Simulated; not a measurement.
Runs of the program on LuSb. The structure is cubic, space group Fm-3m (No. 225). Conventional cell: a = 6.079 Å, b = 6.079 Å, c = 6.079 Å, α = 90.00°, β = 90.00°, γ = 90.00°. Lu (site symmetry m-3m) is surrounded by 6 Sb at 3.04 Å. Around Sb (site symmetry m-3m) lie 6 Lu at 3.04 Å. The cell is a database's computed one.

```tsv
task	level	cell	k mesh	smearing	points for each segment of the path	mesh quality	gap on the mesh (eV)	pressure (GPa)	relaxed volume (Å³/atom)
band structure	HSEsol	as given	4 × 4 × 4	fermi-dirac 0.05 eV	4	coarse	none	-1.8	-
band structure	HSE06	as given	4 × 4 × 4	fermi-dirac 0.05 eV	4	coarse	none	0.3	-
single point	PBE	as given	8 × 8 × 8	gaussian 0.011 eV	-	not flagged	none	0.5	-
relaxation of cell and atoms	HSE03	relaxed	4 × 4 × 4	fermi-dirac 0.05 eV	-	coarse	none	0.0	28.25
relaxation of cell and atoms	PBE0	relaxed	4 × 4 × 4	fermi-dirac 0.05 eV	-	coarse	-	0.0	28.16
band structure	LDA	as given	8 × 8 × 8	fermi-dirac 0.05 eV	14	not flagged	none	(a)	-
band structure	PBE	as given	8 × 8 × 8	fermi-dirac 0.05 eV	14	not flagged	none	0.5	-
relaxation of cell and atoms	PBE	relaxed	8 × 8 × 8	fermi-dirac 0.05 eV	-	not flagged	none	0.0	(b)
```

Alike in all rows: potentials or basis built-in PAW; no spin polarisation; cutoff (eV) 420.

Question: Fill in the values left out.

Answer: (a) -4.7; (b) 28.29.

Caveats: some runs use coarse meshes; the PAW data sets come from PBE, with cores solved anew for the run's functional, which leaves a small shift of forces and pressure (some runs); spin-orbit coupling is left out, which moves the levels of the heavy elements (some runs); the plane-wave basis is chosen anew once the cell has moved, so the energies of steps on either side of that aren't comparable (some runs); the thresholds are loose for stress (some runs).

A k mesh can miss the band edges, and the runs leave out spin-orbit coupling on Lu, Sb.

A gap of «none» marks a metal or a gap under the smearing width.

Cost: 8 timed runs behind this (inputs of 2 atoms) took 1.3 to 95 s of wall time each (median 17 s), on 2 threads of various AMD EPYC and Intel Xeon processors. Among them: PBE single point, 1.3 s; PBE band structure, 2.4 s; PBE cell relaxation, 3.9 s; PBE0 cell relaxation, 30 s; HSE06 band structure, 64 s; HSEsol band structure, 95 s. Launch command: `dft run input.yaml --threads 2 --pin off --max-ram 5632MiB --backend cpu --events-out ev --progress --plain --runs-dir out`. The times give a sense of scale, and aren't a controlled comparison. The hosts were shared, so the times are rough. The program was a development build.
